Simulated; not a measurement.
Compressing NiSi: a fit and a missing row

NiSi, P2_13, a = 4.468 Å. This isn't the usual stable structure of the compound. The program: PBEsol, PAW, 420 eV, Γ-centred 8×8×8 mesh on 8 atoms, Gaussian smearing 0.10 eV; no spin polarisation. Shape and atoms are relaxed at each volume; pressure is positive in compression.

```
V (Å³/atom) P (GPa)
      9.811        ?
     10.146    23.60
     10.480    14.36
     10.815     6.57
     11.149     0.01
     11.484    -5.55
     11.818   -10.15
     12.264   -15.14
```

Take V0 = 11.149 Å³/atom, count pressures from its P0 = 0.01 GPa, fit the third-order Birch–Murnaghan form to the other rows, and predict the missing pressure.

With the Eulerian strain f = ½[(V0/V)^(2/3) − 1] and y = (P − P0)/[3f(1 + 2f)^(5/2)], the form is the line y = B0 + 1.5 B0 (B0′ − 4) f. Rows (f, y): 0.03243, 207.2; 0.02106, 204.9; 0.01024, 203.0; -0.00977, 199.3; -0.01905, 195.9; -0.03078, 192.3. Means f = 0.0006883, y = 200.43; Σ(Δf)² = 0.003003, ΣΔfΔy = 0.6876; the slope is their ratio. y = 200.3 + 229.0 f GPa, so B0 = 200.3 GPa and B0′ = 4 + 2 × (229.0)/(3 × 200.3) = 4.76. At V = 9.811, f = 0.04448, y = 210.49 and P = 34.77 GPa. The run gave 34.55 GPa, so the fit is 0.22 GPa too high, a small miss on the scale of the series.

Wall-clock times with 8 atoms in the input, where recorded: PBEsol cell relaxation, 21 s on 2 threads of Intel Xeon 6975P-C (Granite Rapids); PBEsol relaxation (7 runs), 40 to 65 s each on 2 threads of AMD EPYC 7R43 (Zen 3). This isn't a like-for-like benchmark. The hosts were shared, so the times are rough. The program was a development build.
